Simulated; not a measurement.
A plane-wave DFT run (scalar-relativistic PAW potentials unless the input names others): input and command.

```yaml
crystal:
  lattice:
    - [2.93781388, -3.91433831, 0.0]
    - [2.93781388, 3.91433831, 0.0]
    - [0.0, 0.0, 3.79192132]
  atoms:
    - { symbol: C, position: [0.3135170502, 0.6864829498, 0.9990297512] }
    - { symbol: C, position: [0.6864829498, 0.3135170502, 0.4990297512] }
    - { symbol: Cl, position: [0.1390061941, 0.8609938059, 0.9072457971] }
    - { symbol: Cl, position: [0.8609938059, 0.1390061941, 0.4072457971] }
    - { symbol: F, position: [0.3278436917, 0.6721563083, 0.2776583092] }
    - { symbol: F, position: [0.6721563083, 0.3278436917, 0.7776583092] }
    - { symbol: F, position: [0.5216302517, 0.7720381833, 0.8952830762] }
    - { symbol: F, position: [0.4783697483, 0.2279618167, 0.3952830762] }
    - { symbol: F, position: [0.2279618167, 0.4783697483, 0.8952830762] }
    - { symbol: F, position: [0.7720381833, 0.5216302517, 0.3952830762] }
basis:
  ecutwfc: 500
kpoints:
  mp_grid: { grid: [4, 4, 4] }
hamiltonian:
  xc: r2scan
scf:
  occupations: { method: gaussian, width: 0.02 }
  max_iter: 100
output:
  forces: true
  eigenvalues: true
  stress: true
```

```bash
dft run input.yaml --threads 2 --pin off --max-ram 5120MiB --backend cpu --events-out ev --progress --plain --runs-dir out
```

Abridged log:
```
Pseudopotentials: kind: paw
Pseudopotential: C, paw, valence charge 4, recommended cutoff 500 eV (meta_gga)
Pseudopotential: Cl, paw, valence charge 7, recommended cutoff 500 eV (meta_gga)
Pseudopotential: F, paw, valence charge 7, recommended cutoff 500 eV (meta_gga)
Functional definition: r2SCAN
Crystal: 10 atoms, lattice volume = 87.211 Å³
Basis set: ecut = 500 eV, 2201 PW (Γ), exchange–correlation on 144×144×120 points (64 copies of the dense FFT grid, shifted against one another)
Bands: 42, of which v1, the nominal top of the filled ones, is band 32 counted from 1 (31 counted from 0)
Symmetry: 4 space group operations
Space group: Cmc21 (ITA 36), of the structure as read, at distance tolerance 4.4e-5 Å
k-points: 21 of 64 (time reversal used)
Initial density: superposition of atomic densities (neutral atoms: chi_scale 0, normalization atom), corrected by the library's trained network
Initial wavefunctions: pseudopotential atomic-orbital guess
Functional: x = r2scan, c = r2scan; τ floored in thin density (d = 2e-4 eV/Å³)
SCF iter   1: F=—  HF=-7495.491372 eV  |F-HF|=—  |Δ(HF+E_count)|=         —  Δρ=1.97e-2  dr2=2.97e-1  dr2_τ=4.21e0  ethr=1.77e-3  ⟨swp⟩=8.1  Hψ=4610  notcnv=0  defer=6
SCF iter   2: F=—  HF=-7495.897629 eV  |F-HF|=—  |Δ(HF+E_count)|=   4.06e-1  Δρ=9.52e-3  dr2=7.85e-2  dr2_τ=5.52e-3  ethr=4.65e-4  ⟨swp⟩=2.4  Hψ=1833  notcnv=0  defer=71
SCF iter   3: F=—  HF=-7495.872980 eV  |F-HF|=—  |Δ(HF+E_count)|=   2.46e-2  Δρ=2.57e-3  dr2=6.07e-3  dr2_τ=1.13e-3  ethr=1.23e-4  ⟨swp⟩=3.9  Hψ=1722  notcnv=0  defer=50
automatic band count: iteration 3 solves 41 bands in place of 42: the levels show a gap, and the empty bands left out lie too high to hold charge; the band table lists the bands solved (type scf.n_extra_bands for more)
SCF iter   4: F=—  HF=-7495.873117 eV  |F-HF|=—  |Δ(HF+E_count)|=   1.37e-4  Δρ=8.28e-4  dr2=4.40e-4  dr2_τ=4.59e-5  ethr=9.48e-6  ⟨swp⟩=2.0  Hψ=1542  notcnv=0  defer=50
SCF iter   5: F=—  HF=-7495.873280 eV  |F-HF|=—  |Δ(HF+E_count)|=   1.63e-4  Δρ=1.33e-4  dr2=1.35e-5  dr2_τ=2.54e-6  ethr=6.87e-7  ⟨swp⟩=2.0  Hψ=1325  notcnv=0  defer=50
SCF iter   6: F=—  HF=-7495.873285 eV  |F-HF|=—  |Δ(HF+E_count)|=   4.69e-6  Δρ=5.52e-5  dr2=1.18e-6  dr2_τ=1.82e-7  ethr=2.11e-8  ⟨swp⟩=2.6  Hψ=1658  notcnv=0  defer=50
SCF iter   7: F=—  HF=-7495.873285 eV  |F-HF|=—  |Δ(HF+E_count)|=   9.20e-8  Δρ=1.57e-5  dr2=1.03e-7  dr2_τ=2.55e-8  ethr=1.85e-9  ⟨swp⟩=2.0  Hψ=1483  notcnv=0  defer=50
SCF iter   8: F=-7495.873285 eV  HF=-7495.873285 eV  |F-HF|=5.84e-10  |Δ(HF+E_count)|=   1.86e-8  Δρ=2.09e-6  dr2=1.82e-9  dr2_τ=3.74e-10  ethr=1.56e-10  ⟨swp⟩=11.3  Hψ=4055  notcnv=0
SCF 1 converged in 8 iterations: F = -7495.873285 eV  dr2 = 1.82e-9
SCF converged after 8 iterations
Free energy (F): -7495.873285 eV
Harris-Foulkes:  -7495.873285 eV  (|F-HF|=5.84e-10)
Internal energy: -7495.873285 eV  (E = F + TS)
E sigma→0 (E₀):  -7495.873285 eV
Fermi energy:    10.088484 eV
--- Forces (eV/Å), atoms counted from 1 ---
  atom   1  C      0.00000000     9.39889972    -2.31142706
  atom   2  C      0.00000000    -9.39889972    -2.31142706
  atom   3  Cl     0.00000000    25.91000770    -6.72464467
  atom   4  Cl     0.00000000   -25.91000770    -6.72464467
  atom   5  F      0.00000000    -3.36272370    36.33990998
  atom   6  F      0.00000000     3.36272370    36.33990998
  atom   7  F     29.77989976   -16.08496471   -13.65186996
  atom   8  F    -29.77989976    16.08496471   -13.65186996
  atom   9  F    -29.77989976   -16.08496471   -13.65186996
  atom  10  F     29.77989976    16.08496471   -13.65186996
--- Stress (GPa, compression-positive) ---
      208.173839       0.000000       0.000000
        0.000000     209.568792       0.000000
        0.000000       0.000000     210.106364
  P = ⅓ Tr σ = 209.2830 GPa (2092.830 kbar)
```

The run was meant for a cell not far from equilibrium. What is wrong with this input?

The fault is a lattice far too small (lattice vectors times 0.800). Setting it back cures it. The run converged all the same, with an energy at zero smearing 3.1 eV/atom above the reference's, pressure 209.28 GPa, largest force 36.496 eV/Å, gap on the mesh 7.75 eV, so convergence alone doesn't show that an input is right. A reference run of the cell with lattice vectors 3.6723 -4.8929 0.0000; 3.6723 4.8929 0.0000; 0.0000 0.0000 4.7399 Å and the atoms in their places converged, and the end of its own relaxation has pressure 0.01 GPa, largest force 0.005 eV/Å, gap on the mesh 7.18 eV.

It took 5.6 s on 2 threads of Intel(R) Xeon(R) Platinum 8488C (Sapphire Rapids), with other jobs on the host, peak memory 0.55 GiB.